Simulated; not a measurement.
# SrAl4 (Strontium Aluminide) (I4/mmm): further runs

Runs on SrAl4 (Strontium Aluminide). Level: LDA. Tasks: relaxation of cell and atoms.

Program: an electronic-structure code. These are calculated values, not measurements. Logs are shortened: lines on timing, memory, paths and dates and some standing lists are left out, and cuts for length are marked.

**1. The structure**

It takes space group I4/mmm (No. 139, tetragonal). Conventional cell: a = 4.442 Å, b = 4.442 Å, c = 11.084 Å, α = 90.00°, β = 90.00°, γ = 90.00°. Sr (site symmetry 4/mmm) has 16 Al at 3.35 to 3.55 Å as nearest neighbours. Around Al (site symmetry 4mm) lie 1 Al at 2.31 Å. Al (site symmetry -4m2) has 8 Al at 2.75 to 3.14 Å as nearest neighbours.

**2. Relaxation of cell and atoms, LDA, target pressure 2 GPa, at which the enthalpy is minimised**

File input.yaml:

```yaml
crystal:
  lattice:
    - [-2.2212, 2.2212, 5.5418]
    - [2.2212, -2.2212, 5.5418]
    - [2.2212, 2.2212, -5.5418]
  atoms:
    - { symbol: Sr, position: [0.0, 0.0, 0.0] }
    - { symbol: Al, position: [0.604282, 0.604282, 0.0] }
    - { symbol: Al, position: [0.395718, 0.395718, 0.0] }
    - { symbol: Al, position: [0.25, 0.75, 0.5] }
    - { symbol: Al, position: [0.75, 0.25, 0.5] }
hamiltonian:
  xc: lda
  pseudopotentials: { kind: paw }
kpoints:
  mp_grid: { grid: [7, 7, 7] }
scf:
  occupations: { method: fermi_dirac, width: 0.05 }
output:
  forces: true
  stress: true
  eigenvalues: true
  write_density: true
  write_potential: true
  elf: true
  volumetric_format: npy
relax:
  f_tol: 0.01
  max_steps: 40
  cell: { stress_tol: 0.05, p_target: 2.0 }
```

Potentials or basis: built-in PAW.

Command:

```sh
$ dft run input.yaml --threads 2 --pin off --max-ram 5632MiB --backend cpu --events-out ev --progress --plain --runs-dir out
```

Log:

```text
Warning: RAYON_NUM_THREADS=2 ignored (pool sized by the plan → 2); use --threads N
Engine: dft, aarch64-unknown-linux-gnu
Pseudopotentials: kind: paw
Pseudopotential: Sr, paw, valence charge 10, recommended cutoff 420 eV (normal), Sr.paw
Pseudopotential: Al, paw, valence charge 3, recommended cutoff 420 eV (normal), Al.paw
Functional definition: SPW92
  exchange = slater_x
  correlation = pw_c
Crystal: 5 atoms, lattice volume = 109.367 Å³
Basis set: ecut = 420 eV, 2139 PW (Γ)
Bands: 16, of which v1, the nominal top of the filled ones, is band 11 counted from 1 (10 counted from 0)
Symmetry: 16 space group operations
Space group: I4/mmm (ITA 139), of the structure as read, at distance tolerance 4.8e-5 Å
k-points: 40 of 343
Non-local potential: Sr, projectors of the file, l = 0: 3, l = 1: 2, l = 2: 2
Non-local potential: Al, projectors of the file, l = 0: 2, l = 1: 2, l = 2: 1
PAW form: soft (Blöchl's): semilocal exchange-correlation on the pseudo side does not see the compensation charge
PAW frozen core: Sr, regenerated for the run's functional, and the local potential with it (the file was generated under x = pbe(κ = 0.804, μ = 0.2195149727645171), c = pbe(β = 0.06672455060314922))
PAW frozen core: Al, regenerated for the run's functional, and the local potential with it (the file was generated under x = pbe(κ = 0.804, μ = 0.2195149727645171), c = pbe(β = 0.06672455060314922))
PAW one-centre angular grid: Sr, 110 points (default); XC on 64 Gauss nodes
PAW one-centre angular grid: Al, 110 points (default); XC on 64 Gauss nodes
Initial density: superposition of atomic densities (neutral atoms: chi_scale 0, normalization atom), corrected by the library's trained network
Initial wavefunctions: pseudopotential atomic-orbital guess
Functional: x = slater, c = lda
SCF iter   1: F=—  HF=-5496.732866 eV  |F-HF|=—  |Δ(HF+E_count)|=         —  Δρ=3.49e-3  dr2=9.06e-3  ethr=1.77e-3  ⟨swp⟩=8.5  Hψ=4957  notcnv=0
preconditioner: auto → Kerker (q_TF=auto, 2.088 Å⁻¹)  [metal: Δε(μ)=0.077 eV  Ē_g=5.701 eV  σ=0.050 eV  W_gap=0.34  n_scr=14 (ndim 8)  ℏωp=13.3 eV  f_vac=0.000  D(μ)=1.61/eV (n_scr^D=10)]
SCF iter   2: F=—  HF=-5496.731664 eV  |F-HF|=—  |Δ(HF+E_count)|=   1.20e-3  Δρ=1.95e-3  dr2=3.74e-3  ethr=4.12e-5  ⟨swp⟩=2.2  Hψ=1288  notcnv=0
SCF iter   3: F=—  HF=-5496.730782 eV  |F-HF|=—  |Δ(HF+E_count)|=   8.81e-4  Δρ=3.67e-4  dr2=1.49e-4  ethr=1.70e-5  ⟨swp⟩=2.1  Hψ=1076  notcnv=0
SCF iter   4: F=—  HF=-5496.730746 eV  |F-HF|=—  |Δ(HF+E_count)|=   3.62e-5  Δρ=9.02e-5  dr2=8.84e-6  ethr=6.77e-7  ⟨swp⟩=1.0  Hψ=653  notcnv=0
SCF iter   5: F=—  HF=-5496.730747 eV  |F-HF|=—  |Δ(HF+E_count)|=   7.12e-7  Δρ=1.55e-5  dr2=2.98e-7  ethr=4.02e-8  ⟨swp⟩=2.0  Hψ=1037  notcnv=0
SCF iter   6: F=-5496.730747 eV  HF=-5496.730747 eV  |F-HF|=2.72e-9  |Δ(HF+E_count)|=   4.21e-8  Δρ=2.72e-6  dr2=9.92e-9  ethr=4.55e-10  ⟨swp⟩=11.1  Hψ=5075  notcnv=0
SCF 1 converged in 6 iterations: F = -5496.730747 eV  dr2 = 9.92e-9
relax step   1: F+E_penalty+E_count = -5496.73074651 eV  Δ(F+E_penalty+E_count) = +0.000e0 eV  max|allowed force component| = 2.510e0 eV/Å  Δτ_max = 0.0000 Å  P = -1.518 GPa  Ω = 109.367 Å³  (6 SCF iters, dr2 threshold 1.00e-7 eV, accepted)
Crystal: 5 atoms, lattice volume = 98.089 Å³
Basis set: ecut = 420 eV, 1913 PW (Γ)
Initial density: handed on by an earlier stage of this run
Initial wavefunctions: those handed on with the density
iter 1 solved again at ethr=2.28e-4 eV; its pass at ethr=3.10e-3 eV (dr2=5.01e-2 eV) is discarded
SCF iter   1: F=—  HF=-5496.954954 eV  |F-HF|=—  |Δ(HF+E_count)|=         —  Δρ=4.62e-3  dr2=5.13e-2  ethr=2.28e-4  ⟨swp⟩=1.4  Hψ=5026  notcnv=0
preconditioner: auto → Kerker (q_TF=auto, 2.127 Å⁻¹)  [metal: Δε(μ)=0.012 eV  Ē_g=6.089 eV  σ=0.050 eV  W_gap=0.06  n_scr=14 (ndim 8)  ℏωp=14.0 eV  f_vac=0.000  D(μ)=1.31/eV (n_scr^D=2)]
SCF iter   2: F=—  HF=-5496.941670 eV  |F-HF|=—  |Δ(HF+E_count)|=   1.33e-2  Δρ=2.71e-3  dr2=1.74e-2  ethr=2.28e-4  ⟨swp⟩=1.1  Hψ=646  notcnv=0
SCF iter   3: F=—  HF=-5496.936229 eV  |F-HF|=—  |Δ(HF+E_count)|=   5.44e-3  Δρ=2.80e-4  dr2=8.78e-5  ethr=7.91e-5  ⟨swp⟩=2.0  Hψ=935  notcnv=0
SCF iter   4: F=—  HF=-5496.936228 eV  |F-HF|=—  |Δ(HF+E_count)|=   9.97e-7  Δρ=5.61e-5  dr2=4.28e-6  ethr=3.99e-7  ⟨swp⟩=2.4  Hψ=922  notcnv=0
SCF iter   5: F=-5496.936227 eV  HF=-5496.936227 eV  |F-HF|=4.46e-8  |Δ(HF+E_count)|=   6.78e-7  Δρ=1.09e-5  dr2=1.49e-7  ethr=2.27e-9  ⟨swp⟩=12.8  Hψ=5745  notcnv=0
SCF 2 converged in 5 iterations: F = -5496.936227 eV  dr2 = 1.49e-7
relax step   2: F+E_penalty+E_count = -5496.93622732 eV  Δ(F+E_penalty+E_count) = -2.055e-1 eV  max|allowed force component| = 2.666e-1 eV/Å  Δτ_max = 0.1139 Å  P = +5.456 GPa  Ω = 98.089 Å³  energy of the carried Pulay correction = +2.927e-3 eV  (5 SCF iters, dr2 threshold 5.00e-7 eV, accepted)
Crystal: 5 atoms, lattice volume = 103.167 Å³
[... 23 lines left out ...]
preconditioner: auto → Kerker (q_TF=auto, 2.111 Å⁻¹)  [metal: Δε(μ)=0.034 eV  Ē_g=5.941 eV  σ=0.050 eV  W_gap=0.17  n_scr=14 (ndim 8)  ℏωp=13.7 eV  f_vac=0.000  D(μ)=1.56/eV (n_scr^D=10)]
SCF iter   2: F=—  HF=-5497.051482 eV  |F-HF|=—  |Δ(HF+E_count)|=   1.98e-6  Δρ=2.91e-5  dr2=3.58e-6  ethr=5.34e-8  ⟨swp⟩=1.0  Hψ=640  notcnv=0
SCF iter   3: F=—  HF=-5497.051481 eV  |F-HF|=—  |Δ(HF+E_count)|=   9.68e-7  Δρ=5.22e-6  dr2=1.31e-7  ethr=1.63e-8  ⟨swp⟩=2.1  Hψ=792  notcnv=0
SCF iter   4: F=-5497.051481 eV  HF=-5497.051481 eV  |F-HF|=1.22e-9  |Δ(HF+E_count)|=   4.02e-8  Δρ=1.38e-6  dr2=2.47e-9  ethr=1.13e-10  ⟨swp⟩=9.6  Hψ=4321  notcnv=0
SCF 5 converged in 4 iterations: F = -5497.051481 eV  dr2 = 2.47e-9
relax step   5: F+E_penalty+E_count = -5497.05148101 eV  Δ(F+E_penalty+E_count) = -7.004e-5 eV  max|allowed force component| = 2.090e-3 eV/Å  Δτ_max = 0.0013 Å  P = +2.003 GPa  Ω = 102.396 Å³  energy of the carried Pulay correction = +1.773e-3 eV  (4 SCF iters, dr2 threshold 2.49e-8 eV, accepted)
Initial wavefunctions: pseudopotential atomic-orbital guess (no wavefunctions were taken with the density)
iter 1 solved again at ethr=1.74e-6 eV; its pass at ethr=3.10e-3 eV (dr2=3.82e-4 eV) is discarded
SCF iter   1: F=—  HF=-5497.050477 eV  |F-HF|=—  |Δ(HF+E_count)|=         —  Δρ=3.48e-5  dr2=1.24e-7  ethr=1.74e-6  ⟨swp⟩=3.3  Hψ=6707  notcnv=0
eigensolver tolerance schedule: the retry pair's looser diagonalisation over-reported the residual by 3066.56 of it (diagonalisation noise at an unbounded share of the residual, at the tolerance the schedule requests for it); recorded, not acted on — ethr = c·dr2/N_el stays at c = 1.0e-1
preconditioner: auto → Kerker (q_TF=auto, 2.111 Å⁻¹)  [metal: Δε(μ)=0.033 eV  Ē_g=5.941 eV  σ=0.050 eV  W_gap=0.16  n_scr=14 (ndim 8)  ℏωp=13.7 eV  f_vac=0.000  D(μ)=1.57/eV (n_scr^D=10)]
SCF iter   2: F=—  HF=-5497.050444 eV  |F-HF|=—  |Δ(HF+E_count)|=   3.29e-5  Δρ=1.83e-5  dr2=3.46e-8  ethr=5.66e-10  ⟨swp⟩=2.9  Hψ=1344  notcnv=0
SCF iter   3: F=—  HF=-5497.050444 eV  |F-HF|=—  |Δ(HF+E_count)|=   1.81e-7  Δρ=9.08e-7  dr2=3.21e-10  ethr=1.57e-10  ⟨swp⟩=2.4  Hψ=984  notcnv=0
SCF iter   4: F=—  HF=-5497.050444 eV  |F-HF|=—  |Δ(HF+E_count)|=  2.73e-10  Δρ=2.73e-7  dr2=5.73e-11  ethr=1.00e-12  ⟨swp⟩=8.7  Hψ=3900  notcnv=0
SCF iter   5: F=-5497.050444 eV  HF=-5497.050444 eV  |F-HF|=9.09e-13  |Δ(HF+E_count)|=  4.55e-12  Δρ=3.48e-8  dr2=1.81e-12  ethr=1.00e-12  ⟨swp⟩=6.0  Hψ=2863  notcnv=0
SCF 6 converged in 5 iterations: F = -5497.050444 eV  dr2 = 1.81e-12
relax step   6: F+E_penalty+E_count = -5497.05044424 eV  Δ(F+E_penalty+E_count) = +1.037e-3 eV  max|allowed force component| = 2.419e-3 eV/Å  Δτ_max = 0.0000 Å  P = +1.977 GPa  Ω = 102.396 Å³  stress off target by 2.64e-2 GPa  SCF on the basis re-selected at this cell (its energy is not comparable with the rows above)  (5 SCF iters)
basis re-selected at this cell: Δ(F+E_penalty+E_count) = +1.037e-3 eV, ΔP = -0.026 GPa vs the last step (what re-selecting the basis moved, of the pressure what is left beyond the Pulay correction that the steps carried, after the strain that the cell walked since its last selection, with what the two solves' SCF thresholds leave and, on support functions, any second-order correction that the steps lacked; it is no measure of the basis error at this ecutwfc). This SCF's stress stands 2.64e-2 GPa from its target on what of the cell is left free (relax.cell.stress_tol is 5.00e-2 GPa) and its largest allowed force component is 2.42e-3 eV/Å (relax.f_tol is 1.00e-2 eV/Å): within both
SCF converged after 5 iterations
Free energy (F): -5497.050444 eV
Harris-Foulkes:  -5497.050444 eV  (|F-HF|=9.09e-13)
Internal energy: -5497.038101 eV  (E = F + TS)
E sigma→0 (E₀):  -5497.044272 eV
Entropy (-TS):   -0.012344 eV (-2.469 meV/atom)
Fermi energy:    7.674237 eV
--- Per-component energies (eV) ---
  E_band       = -61.034610
  E_kinetic    = 338.548703
  E_local      = -686.516694  (includes V_loc(G=0)·N_el)
  E_nonlocal   = 251.450780
  E_hartree    = 187.305795
  E_xc         = -328.975182
  E_vxc        = -278.977338  (∫ρ·V_xc dr)
  E_paw        = -4371.179908  (= ΣΔE_a)
  E_vpaw       = -60.151649  (= ΣTr[D̂ρ^β])
  E_aug_tail   = -0.000018  (compensation charges beyond the density's cutoff)
  E_ewald      = -888.188578
  E_core_change = 0.517002  (= ΣΔE_core)
  E_smearing   = -0.012344  (= −TS)
  E_closure    = -0.000000  (closes the sum)
  Σ components = -5497.050444   (vs F -5497.050444, Δ=0.00e0)
--- Forces (eV/Å), atoms counted from 1 ---
  atom   1  Sr     0.00000000     0.00000000     0.00000000
  atom   2  Al     0.00000000     0.00000000     0.00241919
  atom   3  Al     0.00000000     0.00000000    -0.00241919
  atom   4  Al     0.00000000    -0.00000000     0.00000000
  atom   5  Al    -0.00000000     0.00000000     0.00000000
  max |Σ_I F_I| component: 1.56e-17 eV/Å
--- Stress (GPa, compression-positive) ---
        1.973602       0.000000       0.000000
        0.000000       1.973602       0.000000
        0.000000       0.000000       1.983585
  P = ⅓ Tr σ = 1.9769 GPa (19.769 kbar)
--- Band table (eV; the first three rows and the last of 40) ---
  k-point 0: bands = ["-27.5593", "-9.7304", "-9.6348", "-9.6348", "-1.9948", "2.9734", "3.1118", "5.3313", "5.3313", "6.4660", "7.2255", "8.1786", "8.1786", "8.2028", "10.8656", "11.2278"]
  k-point 1: bands = ["-27.5573", "-9.7233", "-9.6642", "-9.6573", "-1.6538", "2.8293", "3.3576", "3.9659", "5.1362", "6.3983", "6.7967", "8.3983", "9.1216", "9.5442", "10.2846", "11.4184"]
  k-point 2: bands = ["-27.5528", "-9.7192", "-9.7085", "-9.7076", "-0.6999", "2.5222", "2.7434", "3.4009", "5.1515", "5.5217", "5.6988", "8.2042", "10.3165", "10.3937", "11.2142", "11.2944"]
  k-point 39: bands = ["-27.5582", "-9.7453", "-9.6651", "-9.6328", "-1.1784", "0.5499", "3.9316", "5.4983", "6.4183", "7.0315", "7.6228", "8.3198", "8.8004", "9.6351", "9.7376", "10.1465"]
--- Relaxed structure (5 steps of the walk, 5 accepted, 1 SCFs on fresh bases) ---
  F+E_penalty+E_count = -5497.05044424 eV   max|allowed force component| = 2.419e-3 eV/Å   (the final SCF, on the basis selected at the relaxed cell)
  cell:  # Å, volume = 102.3961 Å³
    - [-2.1563283562724465, 2.1563283562724465, 5.505459941054412]
    - [2.1563283562724465, -2.1563283562724465, 5.505459941054412]
    - [2.1563283562724465, 2.1563283562724465, -5.505459941054412]
  atoms:
    - { symbol: Sr, position: [6.925684237249063e-19, 6.925684237249059e-19, -3.880126283600252e-34] }
    - { symbol: Al, position: [0.6153865618246478, 0.6153865618246478, -3.420332054101061e-34] }
    - { symbol: Al, position: [0.38461343817535226, 0.38461343817535226, -6.876433893610454e-34] }
    - { symbol: Al, position: [0.24999999999999994, 0.7500000000000001, 0.5000000000000001] }
    - { symbol: Al, position: [0.7500000000000001, 0.24999999999999994, 0.5000000000000001] }
```

Wall time 15 s (2 threads of Arm Neoverse V1, shared host); peak memory 0.4 GiB.

Results:

```yaml
Free_energy: -5497.0504 eV
Relaxed_volume: 20.48 Å³/atom
Relaxed_cell: a = 6.294 Å, b = 6.294 Å, c = 6.294 Å, α = 139.93°, β = 139.93°, γ = 57.96°
Space_group_after_relaxing_to_0.05_Å: I4/mmm (No. 139)
Energy_change_on_relaxing_the_enthalpy_is_what_falls: -63.9 meV/atom
Ionic_steps: 6
Pressure_after_relaxing: 2.0 GPa
Band_gap_on_the_k_mesh: none (metal or under the smearing width)
```

Forces in eV/Å, atoms in the order of the input:
```
Sr   0.000  0.000  0.000
Al   0.000  0.000  0.002
Al   0.000  0.000 -0.002
Al   0.000  0.000  0.000
Al   0.000  0.000  0.000
```

Step by step:
```
step  energy change (eV)  largest force (eV/Å)  volume (Å³)
   1              0.0000                2.5100       109.37
   2             -0.2055                0.2666        98.09
   3             -0.3279                0.0949       103.17
   4             -0.3207                0.0200       102.39
   5             -0.3207                0.0021       102.40
   6             -0.3197                0.0024       102.40
```

Final structure:
```
Sr Al
1.0
    -2.15633    2.15633    5.50546
     2.15633   -2.15633    5.50546
     2.15633    2.15633   -5.50546
Sr Al
1 4
Direct
  0.00000 0.00000 0.00000
  0.61539 0.61539 0.00000
  0.38461 0.38461 0.00000
  0.25000 0.75000 0.50000
  0.75000 0.25000 0.50000
```

Levels at points of the mesh, in eV from the Fermi level:
```tsv
k point	band 9	band 10	band 11	band 12	band 13	band 14
(0.00, 0.00, 0.00)	-2.34	-1.21	-0.45	0.50	0.50	0.53
```

Caveat: the plane-wave basis is chosen anew once the cell has moved, so the energies of steps on either side of that aren't comparable; the PAW data sets come from PBE, with cores solved anew for the run's functional, which leaves a small shift of forces and pressure.

**3. Relaxation of cell and atoms, LDA, target pressure 5 GPa, at which the enthalpy is minimised**

Edit input.yaml of step 2 so:

```diff
@@ -22,6 +22,2 @@
   eigenvalues: true
-  write_density: true
-  write_potential: true
-  elf: true
-  volumetric_format: npy
 relax:
@@ -29,2 +25,2 @@
   max_steps: 40
-  cell: { stress_tol: 0.05, p_target: 2.0 }
+  cell: { stress_tol: 0.05, p_target: 5.0 }
```

Potentials or basis: built-in PAW.

Command:

```sh
$ dft run input.yaml --threads 2 --pin off --max-ram 5632MiB --backend cpu --events-out ev --progress --plain --runs-dir out
```

Log:

```text
Warning: RAYON_NUM_THREADS=2 ignored (pool sized by the plan → 2); use --threads N
basis.fft_grid_basis auto: the FFT boxes are laid along the combinations [[1, 0, 1], [0, 1, 1], [0, 0, 1]] of the cell's own vectors, 4.442, 4.442 and 6.370 Å long. The dense box has 30×30×45 points. Along the cell's own vectors, as sized, it would have 45×45×45, 2.25 times as many. Of the 16 symmetry operations that the crystal satisfies within crystal.symmetry.tolerance (time reversal apart; of a slab, those that keep its plane) the dense box along the cell's own vectors carries 16, and the one as laid loses 12 of those. basis.fft_grid_basis: typed keeps the cell's own vectors: state it where this run's energies or levels are differenced outside the engine with another run's, or held beside a run that keeps those vectors.
Engine: dft, aarch64-unknown-linux-gnu
Pseudopotentials: kind: paw
Pseudopotential: Sr, paw, valence charge 10, recommended cutoff 420 eV (normal), Sr.paw
Pseudopotential: Al, paw, valence charge 3, recommended cutoff 420 eV (normal), Al.paw
Functional definition: SPW92
  exchange = slater_x
  correlation = pw_c
Crystal: 5 atoms, lattice volume = 109.367 Å³
Basis set: ecut = 420 eV, 2139 PW (Γ), FFT grids on a1+a3, a2+a3, a3
Bands: 16, of which v1, the nominal top of the filled ones, is band 11 counted from 1 (10 counted from 0)
Symmetry: 16 space group operations
Space group: I4/mmm (ITA 139), of the structure as read, at distance tolerance 4.8e-5 Å
k-points: 40 of 343
Non-local potential: Sr, projectors of the file, l = 0: 3, l = 1: 2, l = 2: 2
Non-local potential: Al, projectors of the file, l = 0: 2, l = 1: 2, l = 2: 1
[... 103 lines left out ...]
  Σ components = -5496.961780   (vs F -5496.961780, Δ=0.00e0)
--- Forces (eV/Å), atoms counted from 1 ---
  atom   1  Sr    -0.00000000     0.00000000     0.00000000
  atom   2  Al    -0.00000000    -0.00000000    -0.00012235
  atom   3  Al     0.00000000     0.00000000     0.00012235
  atom   4  Al     0.00000000    -0.00000000     0.00000000
  atom   5  Al    -0.00000000    -0.00000000     0.00000000
  max |Σ_I F_I| component: 6.94e-18 eV/Å
--- Stress (GPa, compression-positive) ---
        5.000427       0.000000       0.000000
        0.000000       5.000427       0.000000
        0.000000       0.000000       4.997207
  P = ⅓ Tr σ = 4.9994 GPa (49.994 kbar)
--- Band table (eV; the first three rows and the last of 40) ---
  k-point 0: bands = ["-27.0241", "-9.2244", "-9.1159", "-9.1159", "-1.7957", "3.3060", "3.3838", "5.6910", "5.6910", "7.0203", "7.5690", "8.6226", "8.6428", "8.6428", "11.3328", "11.8157"]
  k-point 1: bands = ["-27.0215", "-9.2156", "-9.1522", "-9.1431", "-1.4392", "3.1515", "3.6530", "4.3397", "5.4875", "6.7696", "7.2067", "8.9539", "9.5677", "10.0071", "10.7924", "11.9261"]
  k-point 2: bands = ["-27.0158", "-9.2187", "-9.2037", "-9.1971", "-0.4479", "2.8332", "3.0874", "3.7324", "5.4844", "5.8835", "6.0798", "8.6473", "10.8025", "10.8155", "11.7078", "11.9001"]
  k-point 39: bands = ["-27.0227", "-9.2434", "-9.1529", "-9.1135", "-0.9441", "0.8185", "4.2989", "5.8854", "6.8476", "7.3505", "8.0074", "8.7648", "9.2130", "10.0564", "10.2189", "10.5752"]
--- Relaxed structure (5 steps of the walk, 5 accepted, 2 SCFs on fresh bases) ---
  F+E_penalty+E_count = -5496.96178017 eV   max|allowed force component| = 1.224e-4 eV/Å   (the final SCF, on the basis selected at the relaxed cell)
  cell:  # Å, volume = 98.2688 Å³
    - [-2.121740182358353, 2.121740182358353, 5.457218265254023]
    - [2.121740182358353, -2.121740182358353, 5.457218265254023]
    - [2.121740182358353, 2.121740182358353, -5.457218265254023]
  atoms:
    - { symbol: Sr, position: [-5.130679918696516e-19, -5.130679918696521e-19, -5.170227629116433e-34] }
    - { symbol: Al, position: [0.6147156670787064, 0.6147156670787064, -7.354197131064729e-34] }
    - { symbol: Al, position: [0.38528433292129355, 0.38528433292129355, -1.0962190234674292e-33] }
    - { symbol: Al, position: [0.2499999999999999, 0.75, 0.5000000000000001] }
    - { symbol: Al, position: [0.75, 0.2499999999999999, 0.5000000000000001] }
```

Wall time 15 s (2 threads of Arm Neoverse V1, shared host); peak memory 0.37 GiB.

What came out:

```yaml
Free_energy: -5496.9618 eV
Relaxed_volume: 19.65 Å³/atom
Relaxed_cell: a = 6.228 Å, b = 6.228 Å, c = 6.228 Å, α = 140.16°, β = 140.16°, γ = 57.61°
Space_group_after_relaxing_to_0.05_Å: I4/mmm (No. 139)
Energy_change_on_relaxing_the_enthalpy_is_what_falls: -46.2 meV/atom
Ionic_steps: 7
Pressure_after_relaxing: 5.0 GPa
Band_gap_on_the_k_mesh: none (metal or under the smearing width)
```

The path:
```
step  energy change (eV)  largest force (eV/Å)  volume (Å³)
   1              0.0000                2.5100       109.37
   2             -0.0729                0.1688        94.76
   3             -0.2595                0.0384        99.22
   4             -0.2344                0.0023        98.34
   5             -0.2331                0.0026        98.34
   6             -0.2310                0.0001        98.27
   7             -0.2310                0.0001        98.27
```

Final structure:
```
CELL_PARAMETERS angstrom
-2.12174 2.12174 5.45722
2.12174 -2.12174 5.45722
2.12174 2.12174 -5.45722
ATOMIC_POSITIONS crystal
Sr 0.00000 0.00000 0.00000
Al 0.61472 0.61472 0.00000
Al 0.38528 0.38528 0.00000
Al 0.25000 0.75000 0.50000
Al 0.75000 0.25000 0.50000
```

Levels at points of the mesh, in eV from the Fermi level:
| k point | band 7 | band 8 | band 9 | band 10 | band 11 | band 12 | band 13 | band 14 | band 15 | band 16 |
| --- | --- | --- | --- | --- | --- | --- | --- | --- | --- | --- |
| (0.00, 0.00, 0.00) | -4.70 | -2.39 | -2.39 | -1.06 | -0.51 | 0.54 | 0.56 | 0.56 | 3.25 | 3.73 |

Caveat: the plane-wave basis is chosen anew once the cell has moved, so the energies of steps on either side of that aren't comparable; the PAW data sets come from PBE, with cores solved anew for the run's functional, which leaves a small shift of forces and pressure.
